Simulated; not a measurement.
# Cu3Sn: a fit and a missing row

Cu3Sn, Fm-3m, a = 6.081 Å. The structure is a Materials Project entry; whether it is the stable form wasn't checked. The program: r2SCAN, PAW, 500 eV, Γ-centred 12×12×12 mesh on 4 atoms, Gaussian smearing 0.10 eV; no spin polarisation. Symmetry fixes shape and atoms, so the cell is only scaled; pressure is positive in compression.

```tsv
V (Å³/atom)	P (GPa)
13.212	9.11
13.634	4.11
14.056	-0.05
14.477	-3.49
14.899	?
```

Problem. Take V0 = 14.056 Å³/atom, count pressures from its P0 = -0.05 GPa, fit the third-order Birch–Murnaghan form to the other rows, and predict the missing pressure.

Solution. With the Eulerian strain f = ½[(V0/V)^(2/3) − 1] and y = (P − P0)/[3f(1 + 2f)^(5/2)], the form is the line y = B0 + 1.5 B0 (B0′ − 4) f. Rows (f, y): 0.02107, 130.7; 0.01026, 128.5; -0.00974, 123.7. Means f = 0.007197, y = 127.63; Σ(Δf)² = 0.0004887, ΣΔfΔy = 0.1118; the slope is their ratio. y = 126.0 + 228.8 f GPa, so B0 = 126.0 GPa and B0′ = 4 + 2 × (228.8)/(3 × 126.0) = 5.21. At V = 14.899, f = -0.01904, y = 121.64 and P = -6.36 GPa. The run gave -6.34 GPa, so the fit is 0.02 GPa too low, a small miss on the scale of the series. The form still works here, 33 % of the fitted range beyond its end.

Cost: 5 runs of about 2.7 core-minutes in all, on Intel Xeon Platinum 8259CL (Skylake/Cascade Lake) (shared hosts).